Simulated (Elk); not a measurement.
## Find the missing element

Cell vectors (Å):

```
-1.8360  1.8360  1.6794
 1.8360 -1.8360  1.6794
 1.8360  1.8360 -1.6794
```

```json
{"atom": "X", "a": "0.0000", "b": "0.0000", "c": "0.0000"}
```

Theory: LDA, all-electron APW+lo in Elk 11.2.3 with local patches, scalar-relativistic. k mesh 20×20×20, line width of 0.109 eV, RKmax 7.5.

Independent-particle optical response of a crystal from Kohn-Sham bands on the k mesh, Lorentzian lines, Drude term, no local fields or excitons; Cartesian axes as in the cell vectors.

```
Line width             : 0.1088 eV
Further gaussian width : 0.3 eV
```

```tsv
photon energy (eV)	dielectric imag xx
1.2	27.4
2.4	2.84
3.6	0.76
4.8	0.32
6	0.16
7.2	0.09
8.4	0.06
9.6	0.05
10.8	0.03
12	0.03
13.2	0.03
14.4	0.02
15.6	0.02
16.8	0.02
18	0.01
19.2	0.01
20.4	0.01
21.6	0.02
22.8	0.01
24	0.01
25.2	0.01
26.4	0.01
27.6	0.01
28.8	0.01
30	0
```

Question: All X atoms are one element. Which one was computed?

Answer: Mg; the crystal is Mg (I4/mmm, a database entry that needn't be its stable phase).

Caveats: this read-out of Elk was held against a second program or published values on a few crystals only; spectra summed at the mesh points alone.

Cost: a run of the Elk calculation behind this needed 19 s of wall time on one thread of Arm Neoverse V1. Command: `OMP_NUM_THREADS=1 elk`. The host was shared with other jobs.
